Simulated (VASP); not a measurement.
The system is PbI2.

```
CELL_PARAMETERS angstrom
4.55500 0.00000 0.00000
-2.27750 3.94475 0.00000
0.00000 0.00000 6.97700
ATOMIC_POSITIONS crystal
Pb 0.00000 0.00000 0.00000
I 0.66667 0.33333 0.73500
I 0.33333 0.66667 0.26500
```

Program: VASP 6.6.1. Alike in all runs: task band structure; no spin polarisation; cell as given; k mesh 8 × 8 × 4; cutoff (eV) 520; smearing gaussian 0.02 eV.

Question: Order these runs on this cell by their band gap on the k mesh, lowest first.
A. level r2SCAN; potentials or basis VASP PAW PBE potentials, release 64 (Pb_d, I)
B. level LDA; potentials or basis VASP PAW LDA potentials, release 64 (Pb_d, I)
C. level PBE; potentials or basis VASP PAW PBE potentials, release 64 (Pb_d, I)

Answer: B (2.03 eV), C (2.22 eV), A (2.61 eV).

Caveats: spin-orbit coupling is left out, which as a rule narrows the gap of such compounds by several tenths of an eV.

Time and hardware: 3 timed runs behind this (inputs of 3 atoms) took 5.6 to 17 min of wall time each, on one MPI rank of Intel Xeon Platinum 8488C (Sapphire Rapids). The hosts were shared with other jobs, which can slow a run.
